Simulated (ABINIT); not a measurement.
**Ti: equation of state with WC**

The system is Ti.

```
Ti
1.0
    -1.64100    1.64100    1.64100
     1.64100   -1.64100    1.64100
     1.64100    1.64100   -1.64100
Ti
1
Cartesian
  0.0000 0.0000 0.0000
```

This isn't the form of Ti at room conditions, which is hcp.

```
Program             : ABINIT 10.8.3 (patched build)
Task                : equation of state
Functional          : WC
Potentials or basis : JTH PAW PBE v2.0
Cutoff              : 408 eV
k mesh              : 11 × 11 × 11
Occupations         : fermi-dirac, width 0.05 eV
Spin                : no spin polarisation
```

The equilibrium volume is 16.58 Å³/atom (rough: see the caveat) and the bulk modulus is 114 GPa (rough).

Energy against volume, from the lowest point:
| volume (Å³/atom) | energy (meV/atom) |
| --- | --- |
| 16.616 | 0.00 |
| 16.969 | 3.14 |
| 17.323 | 11.13 |
| 17.676 | 23.38 |
| 18.030 | 39.67 |
| 18.383 | 59.48 |
| 18.737 | 82.56 |

It took 36 s on 1 thread of Arm Neoverse V1, with other jobs on the host, peak memory 0.12 GiB.

Caveat: pressures at fixed basis lie under the slope of the energies; the minimum lies near or beyond the end of the volumes run; the PAW data sets were made with another functional, which shifts forces and pressure a little.
